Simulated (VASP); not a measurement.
# MgTe (F-43m) in VASP: a series of runs, part 3 of 3

VASP 6.6.1. The steps go on from the part before.

### 5 Electric field gradients, LDA, collinear spin, random start (volume scaled by 1.25)

Contents of INCAR:

```
PREC = Accurate ; ENCUT = 500
EDIFF = 1E-8 ; ISMEAR = -1
SIGMA = 0.1 ; LREAL = False
LASPH = True ; NELM = 100
ALGO = Normal ; ISIF = 2
LWAVE = False ; LCHARG = False
ISPIN = 2 ; MAGMOM = 0.14 0.05 0.57 -0.05 0 0 0 0
LORBIT = 11 ; NUPDOWN = 0
LEFG = True
```

Contents of MgTe.cif:

```cif
data_MgTe
_cell_length_a 6.96313038
_cell_length_b 6.96313038
_cell_length_c 6.96313038
_cell_angle_alpha 90.00000000
_cell_angle_beta 90.00000000
_cell_angle_gamma 90.00000000
_space_group_name_H-M_alt 'F-43m'
_space_group_name_Hall 'F -4 2 3'
_space_group_IT_number 216
loop_
_space_group_symop_operation_xyz
'x,y,z'
'y,-x,-z'
'-x,-y,z'
'-y,x,-z'
'x,-y,-z'
'y,x,z'
'-x,y,-z'
'-y,-x,z'
'z,x,y'
'-z,y,-x'
'z,-x,-y'
'-z,-y,x'
'-z,x,-y'
'z,y,x'
'-z,-x,y'
'z,-y,-x'
'y,z,x'
'-x,-z,y'
'-y,z,-x'
'x,-z,-y'
'-y,-z,x'
'x,z,y'
'y,-z,-x'
'-x,z,-y'
'x,y+1/2,z+1/2'
'y,-x+1/2,-z+1/2'
'-x,-y+1/2,z+1/2'
'-y,x+1/2,-z+1/2'
'x,-y+1/2,-z+1/2'
'y,x+1/2,z+1/2'
'-x,y+1/2,-z+1/2'
'-y,-x+1/2,z+1/2'
'z,x+1/2,y+1/2'
'-z,y+1/2,-x+1/2'
'z,-x+1/2,-y+1/2'
'-z,-y+1/2,x+1/2'
'-z,x+1/2,-y+1/2'
'z,y+1/2,x+1/2'
'-z,-x+1/2,y+1/2'
'z,-y+1/2,-x+1/2'
'y,z+1/2,x+1/2'
'-x,-z+1/2,y+1/2'
'-y,z+1/2,-x+1/2'
'x,-z+1/2,-y+1/2'
'-y,-z+1/2,x+1/2'
'x,z+1/2,y+1/2'
'y,-z+1/2,-x+1/2'
'-x,z+1/2,-y+1/2'
'x+1/2,y,z+1/2'
'y+1/2,-x,-z+1/2'
'-x+1/2,-y,z+1/2'
'-y+1/2,x,-z+1/2'
'x+1/2,-y,-z+1/2'
'y+1/2,x,z+1/2'
'-x+1/2,y,-z+1/2'
'-y+1/2,-x,z+1/2'
'z+1/2,x,y+1/2'
'-z+1/2,y,-x+1/2'
'z+1/2,-x,-y+1/2'
'-z+1/2,-y,x+1/2'
'-z+1/2,x,-y+1/2'
'z+1/2,y,x+1/2'
'-z+1/2,-x,y+1/2'
'z+1/2,-y,-x+1/2'
'y+1/2,z,x+1/2'
'-x+1/2,-z,y+1/2'
'-y+1/2,z,-x+1/2'
'x+1/2,-z,-y+1/2'
'-y+1/2,-z,x+1/2'
'x+1/2,z,y+1/2'
'y+1/2,-z,-x+1/2'
'-x+1/2,z,-y+1/2'
'x+1/2,y+1/2,z'
'y+1/2,-x+1/2,-z'
'-x+1/2,-y+1/2,z'
'-y+1/2,x+1/2,-z'
'x+1/2,-y+1/2,-z'
'y+1/2,x+1/2,z'
'-x+1/2,y+1/2,-z'
'-y+1/2,-x+1/2,z'
'z+1/2,x+1/2,y'
'-z+1/2,y+1/2,-x'
'z+1/2,-x+1/2,-y'
'-z+1/2,-y+1/2,x'
'-z+1/2,x+1/2,-y'
'z+1/2,y+1/2,x'
'-z+1/2,-x+1/2,y'
'z+1/2,-y+1/2,-x'
'y+1/2,z+1/2,x'
'-x+1/2,-z+1/2,y'
'-y+1/2,z+1/2,-x'
'x+1/2,-z+1/2,-y'
'-y+1/2,-z+1/2,x'
'x+1/2,z+1/2,y'
'y+1/2,-z+1/2,-x'
'-x+1/2,z+1/2,-y'
loop_
_atom_site_label
_atom_site_type_symbol
_atom_site_symmetry_multiplicity
_atom_site_Wyckoff_symbol
_atom_site_fract_x
_atom_site_fract_y
_atom_site_fract_z
_atom_site_occupancy
Te1 Te 4 d 0.2500000000 0.2500000000 0.7500000000 1
Mg1 Mg 4 a 0.0000000000 0.0000000000 0.0000000000 1
```

Contents of KPOINTS:

```
Automatic mesh
0
Gamma
  4 4 4
```

Contents of POSCAR:

```
Te Mg
 1.0000000000000000
     6.9631303800000000    0.0000000000000000    0.0000000000000000
     0.0000000000000000    6.9631303800000000    0.0000000000000000
     0.0000000000000000    0.0000000000000000    6.9631303800000000
 Te  Mg 
   4   4
Cartesian
  1.7407825950000000  1.7407825950000000  5.2223477850000002
  1.7407825950000000  5.2223477850000002  1.7407825950000000
  5.2223477850000002  5.2223477850000002  5.2223477850000002
  5.2223477850000002  1.7407825950000000  1.7407825950000000
  0.0000000000000000  0.0000000000000000  0.0000000000000000
  0.0000000000000000  3.4815651900000000  3.4815651900000000
  3.4815651900000000  0.0000000000000000  3.4815651900000000
  3.4815651900000000  3.4815651900000000  0.0000000000000000
```

Potentials or basis: VASP PAW LDA potentials, release 54 (Te, Mg).

Command:

```bash
$ ase convert -i cif -o vasp MgTe.cif POSCAR
$ cat potpaw_LDA.54/Te/POTCAR potpaw_LDA.54/Mg/POTCAR > POTCAR
$ mpirun -np 1 vasp_std > vasp.out
```

OUTCAR:

```text
PREC = Accurate
   ENCUT = 500
   EDIFF = 1E-8
   ISMEAR = -1
   LREAL = False
   LASPH = True
   NELM = 100
   ISIF = 2
   ISPIN = 2
   LORBIT = 11
   NUPDOWN = 0

 ion  position               nearest neighbor table
   1  0.250  0.250  0.750-   5 3.02   6 3.02   7 3.02   8 3.02
   2  0.250  0.750  0.250-   5 3.02   6 3.02   7 3.02   8 3.02
   3  0.750  0.750  0.750-   5 3.02   6 3.02   7 3.02   8 3.02
   4  0.750  0.250  0.250-   5 3.02   6 3.02   7 3.02   8 3.02
   5  0.000  0.000  0.000-   1 3.02   2 3.02   3 3.02   4 3.02
   6  0.000  0.500  0.500-   1 3.02   2 3.02   3 3.02   4 3.02
   7  0.500  0.000  0.500-   1 3.02   2 3.02   3 3.02   4 3.02
   8  0.500  0.500  0.000-   1 3.02   2 3.02   3 3.02   4 3.02

  LATTYP: Found a simple cubic cell.
 ALAT       =     6.9631303800

  Lattice vectors:

 A1 = (   6.9631303800,   0.0000000000,   0.0000000000)
 A2 = (   0.0000000000,   6.9631303800,   0.0000000000)
 A3 = (   0.0000000000,   0.0000000000,   6.9631303800)

Analysis of symmetry for initial positions (statically):
=====================================================================
 Subroutine PRICEL returns following result:

  LATTYP: Found a face centered cubic cell.
 ALAT       =     6.9631303800

  Lattice vectors:

 A1 = (   3.4815651900,  -3.4815651900,   0.0000000000)
 A2 = (   3.4815651900,   0.0000000000,   3.4815651900)
 A3 = (   0.0000000000,  -3.4815651900,   3.4815651900)

   4 primitive cells build up your supercell.

 Routine SETGRP: Setting up the symmetry group for a
 simple cubic supercell.

 Subroutine GETGRP returns: Found 24 space group operations
 (whereof 24 operations were pure point group operations)
 out of a pool of 48 trial point group operations.

The static configuration has the point symmetry T_d .

Analysis of symmetry for dynamics (positions and initial velocities):
=====================================================================
 Subroutine PRICEL returns following result:

  LATTYP: Found a face centered cubic cell.
 ALAT       =     6.9631303800

  Lattice vectors:

 A1 = (   3.4815651900,  -3.4815651900,   0.0000000000)
 A2 = (   3.4815651900,   0.0000000000,   3.4815651900)
 A3 = (   0.0000000000,  -3.4815651900,   3.4815651900)

   4 primitive cells build up your supercell.

 Routine SETGRP: Setting up the symmetry group for a
 simple cubic supercell.

 Subroutine GETGRP returns: Found 24 space group operations
 (whereof 24 operations were pure point group operations)
 out of a pool of 48 trial point group operations.

The dynamic configuration has the point symmetry T_d .

Analysis of structural, dynamic, and magnetic symmetry:
=====================================================================
 Subroutine PRICEL returns:
 Original cell was already a primitive cell.

[... 762 lines left out ...]
      1      -9.3300      1.00000
      2      -8.8887      1.00000
      3      -8.8887      1.00000
      4      -8.8887      1.00000
      5      -2.1694      1.00000
      6      -2.1694      1.00000
[... 565 lines left out ...]
     20       3.2883      0.00000
     21       5.2935      0.00000

 [... further k-points ...]

------------------------ aborting loop because EDIFF is reached ----------------------------------------

  FORCE on cell =-STRESS in cart. coord.  units (eV):
  Direction    XX          YY          ZZ          XY          YZ          ZX
  --------------------------------------------------------------------------------------
  -------------------------------------------------------------------------------------
  Total      -12.6112945    -12.6112936    -12.6112934      0.0000000      0.0000000      0.0000000
  in kB      -59.8489683    -59.8489640    -59.8489631      0.0000000      0.0000000      0.0000000
  external PRESSURE =     -59.8489652 kB  Pullay stress =       0.0000000 kB

 VOLUME and BASIS-vectors are now :
 -----------------------------------------------------------------------------
  energy-cutoff  :      500.00
  volume of cell :      337.61
      direct lattice vectors                 reciprocal lattice vectors
     6.963130380  0.000000000  0.000000000     0.143613568  0.000000000  0.000000000
     0.000000000  6.963130380  0.000000000     0.000000000  0.143613568  0.000000000
     0.000000000  0.000000000  6.963130380     0.000000000  0.000000000  0.143613568

 POSITION                                       TOTAL-FORCE (eV/Angst)
 -----------------------------------------------------------------------------------
      1.74078      1.74078      5.22235         0.000000      0.000000     -0.000000
      1.74078      5.22235      1.74078         0.000000      0.000000     -0.000000
      5.22235      5.22235      5.22235         0.000000      0.000000     -0.000000
      5.22235      1.74078      1.74078         0.000000      0.000000     -0.000000
      0.00000      0.00000      0.00000         0.000003      0.000001     -0.000000
      0.00000      3.48157      3.48157         0.000003     -0.000001      0.000000
      3.48157      0.00000      3.48157        -0.000003      0.000001      0.000000
      3.48157      3.48157      0.00000        -0.000003     -0.000001     -0.000000
 -----------------------------------------------------------------------------------
    total drift:                               -0.000000     -0.000000      0.000000

  FREE ENERGIE OF THE ION-ELECTRON SYSTEM (eV)
  ---------------------------------------------------
  free  energy   TOTEN  =       -27.3499517349 eV

  energy  without entropy=      -27.3496565649  energy(sigma->0) =      -27.34980415

 Electric field gradients (V/A^2)
---------------------------------------------------------------------
 ion       V_xx      V_yy      V_zz      V_xy      V_xz      V_yz
---------------------------------------------------------------------
   1      -0.000     0.000     0.000     0.000     0.000     0.000
   2      -0.000     0.000     0.000     0.000     0.000     0.000
   3       0.000     0.000    -0.000    -0.000    -0.000    -0.000
   4       0.000    -0.000    -0.000     0.000     0.000    -0.000
   5      -0.000     0.000     0.000    -0.000    -0.000     0.000
   6      -0.000     0.000     0.000     0.000     0.000     0.000
   7      -0.000     0.000     0.000     0.000    -0.000    -0.000
   8      -0.000     0.000     0.000    -0.000     0.000    -0.000
---------------------------------------------------------------------

 Electric field gradients after diagonalization (V/A^2)
 (convention: |V_zz| > |V_xx| > |V_yy|)
----------------------------------------------------------------------
 ion       V_xx      V_yy      V_zz     asymmetry (V_yy - V_xx)/ V_zz
----------------------------------------------------------------------
   1       0.000     0.000    -0.000       0.092
   2       0.000     0.000    -0.000       0.800
   3       0.000     0.000    -0.000       0.355
   4      -0.000    -0.000     0.000       0.957
   5      -0.000    -0.000     0.000       0.749
   6      -0.000    -0.000     0.000       0.749
   7      -0.000    -0.000     0.000       0.749
   8      -0.000    -0.000     0.000       0.749
----------------------------------------------------------------------

           NMR quadrupolar parameters

 Cq : quadrupolar parameter    Cq=e*Q*V_zz/h
 eta: asymmetry parameters     (V_yy - V_xx)/ V_zz
 Q  : nuclear electric quadrupole moment in mb (millibarn)
----------------------------------------------------------------------
 ion       Cq(MHz)       eta       Q (mb)
----------------------------------------------------------------------
   1      -0.000       0.092       1.000
   2      -0.000       0.800       1.000
   3      -0.000       0.355       1.000
   4       0.000       0.957       1.000
   5       0.000       0.749       1.000
   6       0.000       0.749       1.000
   7       0.000       0.749       1.000
   8       0.000       0.749       1.000
----------------------------------------------------------------------

 total charge

# of ion       s       p       d       tot
------------------------------------------
    1        1.352   2.046   0.007   3.405
    2        1.352   2.046   0.007   3.405
    3        1.352   2.046   0.007   3.405
    4        1.352   2.046   0.007   3.405
    5        0.168   0.093   0.014   0.274
    6        0.168   0.093   0.014   0.274
    7        0.168   0.093   0.014   0.274
    8        0.168   0.093   0.014   0.274
--------------------------------------------------
tot          6.081   8.555   0.081  14.716

 magnetization (x)

# of ion       s       p       d       tot
------------------------------------------
    1        0.000  -0.000   0.000   0.000
    2        0.000  -0.000   0.000  -0.000
    3        0.000   0.000  -0.000   0.000
    4       -0.000  -0.000   0.000  -0.000
    5        0.000   0.000  -0.000   0.000
    6        0.000   0.000  -0.000   0.000
    7        0.000   0.000  -0.000   0.000
    8        0.000   0.000  -0.000   0.000
--------------------------------------------------
tot          0.000   0.000  -0.000   0.000
```

Run time: 6.9 min. Hardware: 1 thread of Intel Xeon Platinum 8488C (Sapphire Rapids), shared host; peak memory 0.49 GiB.

What came out:

```
Free energy                                           : -27.3500 eV
Pressure                                              : -6.0 GPa
Net moment                                            : 0.00 μB per cell
Valence electrons inside the program's atomic spheres : Te 3.40; Mg 0.27
```

Electric field gradients, principal values (V/Å²):
```
atom    Vxx    Vyy    Vzz
1 Te  0.000  0.000  0.000
2 Te  0.000  0.000  0.000
3 Te  0.000  0.000  0.000
4 Te  0.000  0.000  0.000
5 Mg  0.000  0.000  0.000
6 Mg  0.000  0.000  0.000
7 Mg  0.000  0.000  0.000
8 Mg  0.000  0.000  0.000
```

Caveat: the total moment is fixed, so each spin has its own Fermi level. The run has no spin-orbit coupling, so splittings on Te are missing.

### 6 Density of states, LDA

MgTe.cif, as its differences from that of step 5:

```diff
@@ -1,5 +1,5 @@
 data_MgTe
-_cell_length_a 6.96313038
-_cell_length_b 6.96313038
-_cell_length_c 6.96313038
+_cell_length_a 6.46399765
+_cell_length_b 6.46399765
+_cell_length_c 6.46399765
 _cell_angle_alpha 90.00000000
```

Contents of POSCAR:

```
Te Mg
 1.0000000000000000
     6.4639976499999996    0.0000000000000000    0.0000000000000000
     0.0000000000000000    6.4639976499999996    0.0000000000000000
     0.0000000000000000    0.0000000000000000    6.4639976499999996
 Te  Mg 
   4   4
Cartesian
  1.6159994124999997  1.6159994124999997  4.8479982374999988
  1.6159994124999997  4.8479982374999997  1.6159994125000006
  4.8479982374999997  4.8479982374999997  4.8479982374999988
  4.8479982374999997  1.6159994124999997  1.6159994125000006
  0.0000000000000000  0.0000000000000000  0.0000000000000000
  0.0000000000000000  3.2319988249999998  3.2319988249999998
  3.2319988249999998  0.0000000000000000  3.2319988249999998
  3.2319988249999998  3.2319988249999998  0.0000000000000000
```

Contents of INCAR.step1:

```
SYSTEM = MgTe
PREC     = Accurate       ! precision mode
ENCUT    = 520            ! plane-wave cutoff, eV
EDIFF    = 1E-7           ! SCF threshold, eV
ISMEAR   = 0              ! smearing method
SIGMA    = 0.05           ! smearing width, eV
LREAL    = .FALSE.        ! projectors in reciprocal space
LASPH    = .TRUE.         ! aspherical terms in the spheres
NELM     = 60             ! most SCF steps
ALGO     = Normal         ! electronic algorithm
ISIF     = 2              ! what is computed and relaxed
LWAVE    = .FALSE.        ! write WAVECAR
LCHARG   = .TRUE.         ! write CHGCAR
GGA      = CA             ! functional
NBANDS   = 26             ! bands
```

Contents of KPOINTS.step1:

```
Automatic mesh
0
G
  4 4 4
  0 0 0
```

Contents of INCAR.step2:

```
SYSTEM = MgTe
PREC     = Accurate       ! precision mode
ENCUT    = 520            ! plane-wave cutoff, eV
EDIFF    = 1E-7           ! SCF threshold, eV
ISMEAR   = -5             ! smearing method
SIGMA    = 0.05           ! smearing width, eV
LREAL    = .FALSE.        ! projectors in reciprocal space
LASPH    = .TRUE.         ! aspherical terms in the spheres
NELM     = 60             ! most SCF steps
ALGO     = Normal         ! electronic algorithm
ISIF     = 2              ! what is computed and relaxed
LWAVE    = .FALSE.        ! write WAVECAR
LCHARG   = .FALSE.        ! write CHGCAR
GGA      = CA             ! functional
LORBIT   = 10             ! projections on sites
NBANDS   = 26             ! bands
NEDOS    = 2001           ! points of the DOS
ICHARG   = 11             ! starting density
```

Contents of KPOINTS.step2:

```
Automatic mesh
0
G
  6 6 6
  0 0 0
```

Potentials or basis: VASP PAW LDA potentials, release 64 (Te, Mg).

Command:

```bash
$ ase convert -i cif -o vasp MgTe.cif POSCAR
$ cat potpaw_LDA.64/Te/POTCAR potpaw_LDA.64/Mg/POTCAR > POTCAR
$ cp INCAR.step1 INCAR
$ cp KPOINTS.step1 KPOINTS
$ mpirun -np 1 vasp_std > vasp.out
$ cp INCAR.step2 INCAR
$ cp KPOINTS.step2 KPOINTS
$ mpirun -np 1 vasp_std > vasp.out
```

Run time: 1.8 min. Hardware: 1 thread of Intel Xeon Platinum 8488C (Sapphire Rapids), shared host; peak memory 0.29 GiB.

Results (log left out):

| Property | Result |
| --- | --- |
| Valence electrons inside the program's atomic spheres | Te 3.50; Mg 0.34 |

Levels at points of the mesh, in eV from the valence-band top:
| k point | band 13 | band 14 | band 15 | band 16 | band 17 | band 18 | band 19 | band 20 |
| --- | --- | --- | --- | --- | --- | --- | --- | --- |
| (0.00, 0.00, 0.00) | -1.19 | 0.00 | 0.00 | 0.00 | 2.20 | 2.71 | 2.71 | 2.71 |
| (0.50, 0.00, 0.00) | -0.68 | -0.68 | -0.68 | -0.68 | 3.84 | 3.84 | 4.06 | 4.06 |
| (0.50, 0.50, 0.00) | -0.45 | -0.45 | -0.45 | -0.45 | 4.18 | 4.18 | 4.18 | 4.18 |
| (0.50, 0.50, 0.50) | -0.42 | -0.42 | -0.42 | -0.42 | 3.06 | 3.06 | 3.06 | 3.06 |

States per cell in windows of 1 eV (zero at the valence-band top; states under -8 eV left out):
```
from (eV)  total  Te1_p  Te2_p  Te3_p  Te4_p  Mg5_s  Mg6_s
     -8.0   0.00   0.00   0.00   0.00   0.00   0.00   0.00
     -7.0   0.00   0.00   0.00   0.00   0.00   0.00   0.00
     -6.0   0.00   0.00   0.00   0.00   0.00   0.00   0.00
     -5.0   0.00   0.00   0.00   0.00   0.00   0.00   0.00
     -4.0   0.53   0.03   0.03   0.03   0.03   0.01   0.01
     -3.0   6.65   0.45   0.45   0.45   0.45   0.13   0.13
     -2.0   7.87   0.70   0.70   0.70   0.70   0.02   0.02
     -1.0   8.66   0.93   0.93   0.93   0.93   0.01   0.01
      0.0   0.00   0.00   0.00   0.00   0.00   0.00   0.00
      1.0   0.00   0.00   0.00   0.00   0.00   0.00   0.00
      2.0   0.16   0.00   0.00   0.00   0.00   0.00   0.00
      3.0   6.15   0.09   0.09   0.09   0.09   0.12   0.12
      4.0   5.82   0.13   0.13   0.13   0.13   0.11   0.11
      5.0   7.60   0.13   0.13   0.13   0.13   0.05   0.05
```

The run has no spin-orbit coupling, so splittings on Te are missing.

### 7 Summary

| task | level | potentials or basis | spin | fixed moment (μB) | cell | k mesh | cutoff (eV) | smearing | grid for exact exchange (PRECFOCK) | exchange at q = 0 | share of exact exchange | cutoff of the response function | frequency points | other keys | mesh quality | pressure (GPa) |
| --- | --- | --- | --- | --- | --- | --- | --- | --- | --- | --- | --- | --- | --- | --- | --- | --- |
| electric field gradients | r2SCAN-EpsX | VASP PAW PBE potentials, release 64 (Te, Mg) | off | - | as given | 4 × 4 × 4 | 500 | gaussian 0.05 eV | Fast | default | 0.1793 | - | - | - | coarse | -0.4 |
| equation of state | PBE+D3(BJ) | VASP PAW PBE potentials, release 64 (Te, Mg) | off | - | atoms moved at random, drawn with an rms of 0.1 Å | 7 × 7 × 7 | 500 | methfessel-paxton 2 0.01 eV | - | - | - | - | - | ISMEAR = 2; SIGMA = 0.01 | not flagged | - |
| RPA correlation energy | PBE | VASP PAW PBE potentials, release 64 (Te_GW, Mg_GW) | off | - | as given | 3 × 3 × 3 | 350 | gaussian 0.05 eV | - | - | - | 250 | 8 | - | coarse | - |
| electric field gradients | LDA | VASP PAW LDA potentials, release 54 (Te, Mg) | collinear, random start | 0 | volume scaled by 1.25 | 4 × 4 × 4 | 500 | fermi-dirac 0.1 eV | - | - | - | - | - | - | not flagged | -6.0 |
| density of states | LDA | VASP PAW LDA potentials, release 64 (Te, Mg) | off | - | as given | 4 × 4 × 4 | 520 | gaussian 0.05 eV | - | - | - | - | - | - | not flagged | - |

Caveats: some runs use coarse meshes; spin-orbit coupling is left out, which moves the levels of the heavy elements (some runs); the PAW data sets were made with another functional, which shifts forces and pressure a little (some runs); the total moment is fixed, so each spin has its own Fermi level (some runs).

Absolute energies hang on the potentials; compare differences alone.
